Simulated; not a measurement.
**Levels of theory for Na3PS4 (I-43m)**

All numbers come from an electronic-structure code. (Simulation; spin polarisation is off.)

The cell is an 8-atom cell of Na3PS4 (I-43m) from a materials database; cell and atoms were relaxed with r2SCAN. Space group I-43m (No. 217), cubic; a = 6.972 Å in the conventional setting, 21.18 Å³ an atom. Na is surrounded by 4 S at 2.85 Å; P is surrounded by 4 S at 2.06 Å; S is surrounded by 1 P at 2.06 Å and 3 Na at 2.85 Å.

```cif
data_structure
_symmetry_space_group_name_H-M 'I-43m'
_symmetry_Int_Tables_number 217
_cell_length_a 6.9723
_cell_length_b 6.9723
_cell_length_c 6.9723
_cell_angle_alpha 90.000
_cell_angle_beta 90.000
_cell_angle_gamma 90.000
_cell_volume 338.95
loop_
_atom_site_label
_atom_site_type_symbol
_atom_site_symmetry_multiplicity
_atom_site_Wyckoff_symbol
_atom_site_fract_x
_atom_site_fract_y
_atom_site_fract_z
_atom_site_occupancy
Na1 Na 6 b 0.50000 0.00000 0.00000 1
P1 P 2 a 0.00000 0.00000 0.00000 1
S1 S 8 c 0.82938 0.17062 0.17062 1
```

Relaxed lattice by functional, symmetry kept:
```
functional  k mesh  a (Å)  volume (Å³/atom)
       PBE   6×6×6  7.051             21.91
    r2SCAN   6×6×6  6.972             21.18
```

Gaps on the r2SCAN cell, each the least over its mesh and the special points:
```
 level  k mesh  gap (eV)    kind  edges  least direct gap (eV)        rough cost
   PBE   6×6×6      2.29  direct      H                   2.29   20 core-seconds
r2SCAN   6×6×6      2.69  direct      H                   2.69   18 core-seconds
 HSE06   4×4×4      3.39  direct      H                   3.39  2.5 core-minutes
  PBE0   4×4×4      4.11  direct      H                   4.11  2.4 core-minutes
```
PBE: smearing of 0.02 eV; the others have fixed occupations.
Wave cutoffs: 420 eV, 500 eV (r2SCAN).
Costs come from shared machines and give only the order; PBE's includes the band path. The runs had 4 threads of Arm Neoverse V2, on a shared host.

HSE06 gives a direct gap of 3.39 eV at H.

r2SCAN covers 36 % of the step from PBE to HSE06, while HSE06 needs about 8 times r2SCAN's rough cost (on a coarser mesh). All these functionals give a gap of the same kind, direct.

r2SCAN (ground state on 4×4×4): The clamped-ion dielectric constant comes out as 3.92 in all directions. Born charges, averaged over directions: Na +1.19, P +2.76, S -1.59 e.
